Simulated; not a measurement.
# K₂SO₄: a ladder of calculations

Cell of run 1: a computed structure from the Materials Project (it need not be an observed phase), taken as it stands.

Space group C2/c (No. 15); a = 6.0304, b = 9.9646, c = 8.0297 Å, β = 90.19°.

```
site  Wyckoff  site symmetry       x       y       z
  K1       4e              2  0.5000  0.8080  0.7500
  K3       4a             -1  0.0000  0.0000  0.5000
   S       4e              2  0.5000  0.1493  0.7500
  O7       8f              1  0.4870  0.2356  0.9010
 O11       8f              1  0.2981  0.0609  0.7410
```

One atom of each set is listed; the run and its k-mesh use a cell of 14 atoms with edges of 5.82, 5.82, 8.03 Å.

All runs are DFT with the program (plane waves and PAW, scalar-relativistic unless spin–orbit coupling is named, Γ-centred meshes, Fermi–Dirac smearing where given) in this cell.

Run 1: PBE, atoms as given; 420 eV, 5×5×3 k-points, smearing 0.02 eV.
Run 2: r2SCAN, atoms as given; 500 eV, 5×5×3 k-points, smearing 0.02 eV.
Run 3: PBE, atoms as given; 550 eV, 5×5×3 k-points, smearing 0.02 eV.

```
run  K1 V_zz (η)   O7 V_zz (η)  O11 V_zz (η)
  1  1.14 (0.24)  13.28 (0.04)  13.49 (0.06)
  2  1.25 (0.25)  13.71 (0.04)  13.97 (0.06)
  3            ?             ?             ?
```

V_zz in 10²¹ V/m²; 3 of the 5 sets of like atoms are followed.

Task: Estimate the row of run 3.

Result: K1: 1.13 (0.24); O7: 13.30 (0.04); O11: 13.51 (0.06). It lies nearest to run 1, from whose tensors on these sites it differs by 0.02 at most (largest principal value of the difference). Taken one at a time, the functional (r2SCAN with its higher cutoff) moves the tensors on these sites by up to 0.49 (largest principal value of the change, on O11), the cutoff by 0.02.

In runs 1, 2, 3 the atoms aren't at the calculated equilibrium (largest force 0.27, 0.54, 0.27 eV/Å).

Run times: 3 timed runs behind this (inputs of 14 atoms) took 27 to 58 s of wall time each, on one thread of Arm Neoverse V2. Launch command: `dft run input.yaml --threads 1 --pin off --max-ram 2560MiB --backend cpu --events-out ev --progress --plain --runs-dir out`. The hosts were shared, so the times are rough. The program was a development build.
